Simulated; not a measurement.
**Two runs on BN**

The cell is COD entry 9008834, as deposited and not checked against the literature; nothing was relaxed.

First run: DFT, r2SCAN, all-electron LAPW, scalar-relativistic.

Command: `dft run input.yaml --threads 1 --pin off --max-ram 2048MiB --backend cpu --events-out ev --progress --plain --runs-dir out` The run took 11 s on 1 thread of AMD EPYC 7R43 64-Core Processor (Zen 3), with other jobs on the host, peak memory 0.31 GiB.

```yaml
crystal:
  lattice:
    - [0.0, 1.8075, 1.8075]
    - [1.8075, 0.0, 1.8075]
    - [1.8075, 1.8075, 0.0]
  atoms:
    - { symbol: B, position: [0.0, 0.0, 0.0] }
    - { symbol: "N", position: [0.75, 0.75, 0.75] }
kpoints:
  mp_grid: { grid: [13, 13, 13] }
  band_path:
    path:
      - [0.0, 0.0, 0.0]
      - [-0.5, -0.5, 0.0]
      - [-0.375, -0.375, 0.25]
      - [-0.375, 0.0, 0.375]
      - [0.0, 0.0, 0.0]
      - [0.0, 0.0, 0.5]
      - [-0.5, -0.25, 0.25]
      - [-0.5, -0.5, 0.0]
    npoints: 5
scf:
  occupations: { method: fermi_dirac, width: 0.03 }
hamiltonian:
  xc: r2scan
  pseudopotentials: { kind: all_electron, lapw: { basis_error: 0.001 } }
output:
  forces: true
  stress: true
  eigenvalues: true
```

Result: converged; pressure -1.67 GPa; gap on the k mesh 5.07 eV (the mesh can miss the band edges); 6 SCF iterations.

A second run of a changed input logged this at its end:

```
Error: inconsistent input (scf.n_extra_bands, scf.occupations.method): n_bands = 6 leaves no empty band above the 6 bands per channel that the deck's 12 electrons occupy, and the occupations search for the Fermi level (a smearing at a finite width, or tetrahedra): a level found among occupied bands alone can fill a metal as an insulator; raise scf.n_extra_bands until at least 7 bands are solved (omitted, it auto-derives to 10) (see scf.n_extra_bands in the input reference)
```

**Question.** What was wrong with the input?

**Answer.** Too few bands, by this change (others could give a like log):
```diff
@@ -21,5 +21,7 @@
     npoints: 5
 scf:
-  occupations: { method: fermi_dirac, width: 0.03 }
+  occupations: { method: fermi_dirac, width: 0.3 }
+  n_extra_bands: 0
+  max_iter: 75
 hamiltonian:
   xc: r2scan
```
